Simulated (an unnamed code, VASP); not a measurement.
CrO2 in VASP and in the unnamed code

File INCAR:

```
ALGO = Normal ; EDIFF = 1E-7
ENCUT = 520 ; GGA = PS
ISIF = 2 ; ISMEAR = -1
LASPH = T ; LCHARG = F
LREAL = F ; LWAVE = F
NBANDS = 33 ; NELM = 80
PREC = Accurate ; SIGMA = 0.05
```

Contents of KPOINTS:

```
k-points
0
Gamma
  6 6 9
```

File POSCAR:

```
CrO2
1.0
    4.4210000000      0.0000000000      0.0000000000
    0.0000000000      4.4210000000      0.0000000000
    0.0000000000      0.0000000000      2.9170000000
Cr O
2 4
Direct
    0.5000000000      0.5000000000      0.5000000000
    0.0000000000      0.0000000000      0.0000000000
    0.8010000000      0.1990000000      0.5000000000
    0.6990000000      0.6990000000      0.0000000000
    0.1990000000      0.8010000000      0.5000000000
    0.3010000000      0.3010000000      0.0000000000
```

The input input.yaml:

```yaml
crystal:
  lattice:
    - [4.421, 0.0, 0.0]
    - [0.0, 4.421, 0.0]
    - [0.0, 0.0, 2.917]
  atoms:
    - { symbol: Cr, position: [0.5, 0.5, 0.5] }
    - { symbol: Cr, position: [0.0, 0.0, 0.0] }
    - { symbol: O, position: [0.801, 0.199, 0.5] }
    - { symbol: O, position: [0.699, 0.699, 0.0] }
    - { symbol: O, position: [0.199, 0.801, 0.5] }
    - { symbol: O, position: [0.301, 0.301, 0.0] }
hamiltonian:
  xc: pbesol
  pseudopotentials: { kind: paw }
kpoints:
  mp_grid: { grid: [6, 6, 9] }
scf:
  occupations: { method: fermi_dirac, width: 0.05 }
output:
  forces: true
  stress: true
  eigenvalues: true
```

Alike in both runs: task single point; functional PBEsol; k mesh 6 × 6 × 9; occupations fermi-dirac, width 0.05 eV; no spin polarisation.

```csv
,VASP,unnamed code
version,VASP 6.6.1,unnamed code
potentials or method,"VASP PAW PBE potentials, release 64 (Cr_pv, O)",unnamed-code PAW
plane-wave cutoff (eV),520,420
valence electrons in the cell,48,52
```

VASP gave:

| Item | Value |
| --- | --- |
| gap on the k mesh at the Fermi level (eV) | none |
| pressure (GPa) | -13.2 |
| largest component of the traceless stress (GPa) | 15.30 |
| rms of the force components (eV/Å) | 0.102 |

**Question.** Which values does the unnamed code return?

**Answer.** gap on the k mesh at the Fermi level (eV): none; pressure (GPa): -13.6; largest component of the traceless stress (GPa): 15.49; rms of the force components (eV/Å): 0.100.

Atom by atom the forces differ by 0.002 eV/Å (rms over components). A gap of «none» marks a metal or a gap that the smearing closes. The two sets of potentials don't hold the same shells in valence.

Caveats: the run has no spin polarisation; semilocal functionals often make such compounds metallic where correlation or magnetic order opens a gap, which also shifts bond lengths; the PAW data sets were made with another functional, which shifts forces and pressure a little (VASP); the pressure holds a Pulay correction of +1.0 GPa for the finite cutoff (unnamed code); the PAW data sets come from PBE, with cores solved anew for the run's functional, which leaves a small shift of forces and pressure (unnamed code). Spin polarisation is off, so any magnetic state and its effect on volume and gap are missing.

Time and hardware:

|  | VASP | unnamed code |
| --- | --- | --- |
| wall time | not given | 4.9 s |
| run on | 1 core | 2 threads |
| processor | Intel Xeon Platinum 8375C (Ice Lake) | Intel Xeon Platinum 8259CL (Skylake/Cascade Lake) |
| launch command | `mpirun -np 1 vasp_std > vasp.out` | `dft run input.yaml --threads 2 --pin off --max-ram 5632MiB --backend cpu --events-out ev --progress --plain --runs-dir out` |

Each run was timed once on a host shared with other jobs, which can slow it. A run may also have computed things that aren't shown. The unnamed code was a development build.
